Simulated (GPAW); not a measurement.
Crystal: RbAu.

```
CELL_PARAMETERS angstrom
4.09800 0.00000 0.00000
0.00000 4.09800 0.00000
0.00000 0.00000 4.09800
ATOMIC_POSITIONS crystal
Au 0.00000 0.00000 0.00000
Rb 0.50000 0.50000 0.50000
```

```yaml
Program: GPAW 26.7.0
Task: relaxation of cell and atoms
Functional: PBEsol
Dispersion: D3(BJ)+ATM
Potentials_or_basis: PAW data sets generated in the run's folder for this functional
Cutoff: 600 eV
Basis: pw
k_mesh: 7 × 7 × 7
Occupations: fermi-dirac, width 0.05 eV
Spin: no spin polarisation
```

At the start: pressure -2.2 GPa; volume 34.41 Å³/atom.

Task: How do energy, volume and symmetry change on relaxing?

Result: Over 5 steps the energy falls by 34.6 meV/atom and the volume is 29.88 Å³/atom (-13.2 %); space group Pm-3m (No. 221, to 0.05 Å).

The path:
```
step  energy change (eV)  largest force (eV/Å)  pressure (GPa)  volume (Å³)
   1              0.0000                0.0000           -2.15        68.82
   2             -0.0087                0.0000           -2.05        68.14
   3             -0.0627                0.0000            0.91        57.53
   4             -0.0689                0.0000           -0.19        60.24
   5             -0.0691                0.0000           -0.01        59.75
```

Final structure:
```
Au Rb
1.0
     3.90949    0.00000    0.00000
     0.00000    3.90949    0.00000
     0.00000    0.00000    3.90949
Au Rb
1 1
Direct
  0.00000 0.00000 0.00000
  0.50000 0.50000 0.50000
```

Caveat: with these Cu and Au data sets, volumes or pressures lay over 1.5 % or 2 GPa off other programs in two to four cells of ten; the real-space grid changes only in steps as the cell moves.

Cost: the GPAW run behind this (2 atoms in its input) took 78 s of wall time on one thread of Arm Neoverse V1. The host was shared with other jobs.
